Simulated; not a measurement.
Structure relaxation of TaP

All numbers below come from DFT PBE, scalar-relativistic, plane waves, PAW.

The start is a database structure of TaP, space group I4_1md (No. 109).

The final relaxation ran on this input, with the default PAW datasets:

```yaml
crystal:
  lattice:
    - [-1.6624996, 1.6624996, 5.70069652]
    - [1.6624996, -1.6624996, 5.70069652]
    - [1.6624996, 1.6624996, -5.70069652]
  atoms:
    - { symbol: Ta, position: [0.74958442, 0.24958442, 0.5] }
    - { symbol: Ta, position: [0.99958442, 0.99958442, 0.0] }
    - { symbol: P, position: [0.16641757, 0.66641757, 0.5] }
    - { symbol: P, position: [0.41641757, 0.41641757, 0.0] }
basis:
  ecutwfc: 420
kpoints:
  mp_grid: { grid: [20, 20, 20] }
hamiltonian:
  xc: pbe
scf:
  occupations: { method: gaussian, width: 0.1 }
output:
  forces: true
  stress: true
  eigenvalues: true
relax:
  adjacent_minimum: "off"
  f_tol: 0.01
  max_steps: 80
  cell: { stress_tol: 0.05 }
```

Launched as:

```bash
dft run input.yaml --threads 1 --pin off --max-ram 2560MiB --backend cpu --events-out ev --progress --plain --runs-dir out
```

It took 14 min on 1 thread of Arm Neoverse N1, on a shared host, peak memory 1.1 GiB.

The program printed at the end:

```
SCF converged after 4 iterations
Free energy (F): -21379.711853 eV
Harris-Foulkes:  -21379.711853 eV  (|F-HF|=3.64e-12)
Internal energy: -21379.710528 eV  (E = F + TS)
E sigma→0 (E₀):  -21379.711190 eV
Entropy (-TS):   -0.001325 eV (-0.331 meV/atom)
Fermi energy:    15.884220 eV
--- Per-component energies (eV) ---
  E_band       = -215.087002
  E_kinetic    = 879.225064
  E_local      = -1416.296904  (includes V_loc(G=0)·N_el)
  E_nonlocal   = 96.072864
  E_hartree    = 501.561771
  E_xc         = -564.030014
  E_vxc        = -535.187741  (∫ρ·V_xc dr)
  E_paw        = -17932.438458  (= ΣΔE_a)
  E_vpaw       = -242.024145  (= ΣTr[D̂ρ^β])
  E_aug_tail   = 0.000327  (compensation charges beyond the density's cutoff)
  E_ewald      = -2943.805177
  E_smearing   = -0.001325  (= −TS)
  E_closure    = 0.000000  (closes the sum)
  Σ components = -21379.711853   (vs F -21379.711853, Δ=0.00e0)
--- Forces (eV/Å), atoms counted from 1 ---
  atom   1  Ta     0.00000000     0.00000000     0.00068181
  atom   2  Ta     0.00000000     0.00000000     0.00068181
  atom   3  P      0.00000000     0.00000000    -0.00068162
  atom   4  P      0.00000000     0.00000000    -0.00068162
  max |Σ_I F_I| component: 3.82e-7 eV/Å
--- Stress (GPa, compression-positive) ---
        0.008813       0.000000       0.000000
        0.000000       0.008813       0.000000
        0.000000       0.000000       0.027954
  P = ⅓ Tr σ = 0.0152 GPa (0.152 kbar)
--- Relaxed structure (4 steps of the walk, 4 accepted, 1 SCFs on fresh bases) ---
  F+E_penalty+E_count = -21379.71185271 eV   max|allowed force component| = 6.817e-4 eV/Å   (the final SCF, on the basis selected at the relaxed cell)
  cell:  # Å, volume = 63.5051 Å³
    - [-1.668493, 1.668493, 5.702956]
    - [1.668493, -1.668493, 5.702956]
    - [1.668493, 1.668493, -5.702956]
  atoms:
    - { symbol: Ta, position: [0.749486, 0.249486, 0.500000] }
    - { symbol: Ta, position: [0.999486, 0.999486, 0.000000] }
    - { symbol: P, position: [0.166516, 0.666516, 0.500000] }
    - { symbol: P, position: [0.416516, 0.416516, 0.000000] }
```

Absolute energies hang on the potentials; compare differences alone.

The result has space group I4_1md (No. 109). Around Ta lie 6 P at 2.53–2.54 Å; around P lie 6 Ta at 2.53–2.54 Å.

Against the elements it lies at -0.97 eV/atom. The zero of energy is the elements' standard structures at the same level; no fitted shifts are applied.

For metals, differences of a few meV/atom aren't resolved. Spin–orbit coupling is left out.

A structure relaxed within its symmetry needn't be a true minimum.